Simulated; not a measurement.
## RbAlF4 (P4/mmm), random displacements

Level of theory: DFT LDA, scalar-relativistic, plane waves, PAW. Cutoff 420 eV, Γ-centred 6×6×4 k-points, Gaussian smearing of 0.05 eV. No spin polarisation. Energies are free energies at this smearing, counted from the undisturbed cell; pressure is positive in compression.

The undisturbed cell (as given, not relaxed at this level, and it needn't be the usual structure):

```yaml
crystal:
  lattice:
    - [3.65860, 0.00000, 0.00000]
    - [0.00000, 3.65860, 0.00000]
    - [0.00000, 0.00000, 6.30610]
  atoms:
    - { symbol: Rb, position: [0.50000, 0.50000, 0.50000] }
    - { symbol: Al, position: [0.00000, 0.00000, 0.00000] }
    - { symbol: F, position: [0.50000, 0.00000, 0.00000] }
    - { symbol: F, position: [0.00000, 0.50000, 0.00000] }
    - { symbol: F, position: [0.00000, 0.00000, 0.27700] }
    - { symbol: F, position: [0.00000, 0.00000, 0.72300] }
```

The atoms are displaced (Å, in the unstrained cell):

```tsv
atom	ux	uy	uz
Rb1	-0.232	-0.131	-0.048
Al2	0.027	0.196	-0.016
F3	0.186	-0.107	-0.157
F4	0.253	0.047	0.314
F5	-0.093	0.147	-0.030
F6	-0.141	-0.152	-0.064
```

Strain (Voigt, engineering shear): (-0.0042, 0.0043, 0.0176, -0.0062, -0.0001, 0.0010).

(1) What are the energy change, the stress and the forces?

Results:

(1) ΔE = 161.4 meV/atom; stress (xx, yy, zz, yz, xz, xy; compression positive) (-0.89, -2.51, -5.26, -2.94, -2.44, 1.72) GPa; gap on the mesh 6.10 eV.
```csv
atom,Fx (eV/Å),Fy,Fz
Rb1,0.12,0.16,-0.03
Al2,1.34,-1.72,-0.04
F3,-2.85,0.61,0.46
F4,0.01,0.79,-1.45
F5,0.19,-0.50,0.35
F6,1.18,0.66,0.72
```

Cost: of two timed runs behind this (LDA single point; inputs of 6 atoms), the shorter took 2.1 s of wall time and the longer 7.7 s, on 2 threads (processor not recorded). Launch command: `dft run input.yaml --threads 2 --pin off --max-ram 2560MiB --backend cpu --events-out ev --progress --plain --runs-dir out`. The program was a development build.
